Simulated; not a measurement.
AgPt:

```
CELL_PARAMETERS angstrom
1.39767 0.80695 4.74650
-1.39767 0.80695 4.74650
0.00000 -1.61389 4.74650
ATOMIC_POSITIONS crystal
Pt 0.50000 0.50000 0.50000
Ag 0.00000 0.00000 0.00000
```

The cell comes from a database or a generator and needn't be the stable form of this composition.

```yaml
Program: an electronic-structure code
Task: single point
Functional: PBE
Potentials_or_basis: built-in PAW
Cutoff: "420 eV (not typed: the program's choice for these potentials)"
k_mesh: 11 × 11 × 11
Occupations: fermi-dirac, width 0.05 eV
Spin: no spin polarisation
```

On this cell: pressure 4.0 GPa; largest force under 0.003 eV/Å; band gap on the k mesh none (metal or under the smearing width).

The same run follows on a disturbed copy (atoms moved at random, drawn with an rms of 0.05 Å):

```
Pt Ag
1.0
     1.39767    0.80695    4.74650
    -1.39767    0.80695    4.74650
     0.00000   -1.61389    4.74650
Pt Ag
1 1
Direct
  0.50434 0.51544 0.48739
  0.99644 0.00221 0.99840
```

Task: What does the disturbed cell give?

Result: The energy (extrapolated to zero smearing) moves by +5.5 meV/atom; pressure 4.3 GPa; largest force 0.427 eV/Å; band gap on the k mesh none (metal or under the smearing width).

Forces on the atoms (eV/Å):
```
Pt   0.011 -0.052 -0.424
Ag  -0.011  0.052  0.424
```

Stress tensor (GPa, compression positive):
```
 4.61  0.01 -0.01
 0.01  4.72  0.12
-0.01  0.12  3.43
```

Cost: of two timed runs behind this (PBE single point; inputs of 2 atoms), the shorter took 2.2 s of wall time and the longer 13 s, on 2 threads of AMD EPYC 7B13 (Zen 3). Launch command: `dft run input.yaml --threads 2 --pin off --max-ram 5120MiB --backend cpu --events-out ev --progress --plain --runs-dir out`. The hosts were shared, so the times are rough. The program was a development build.
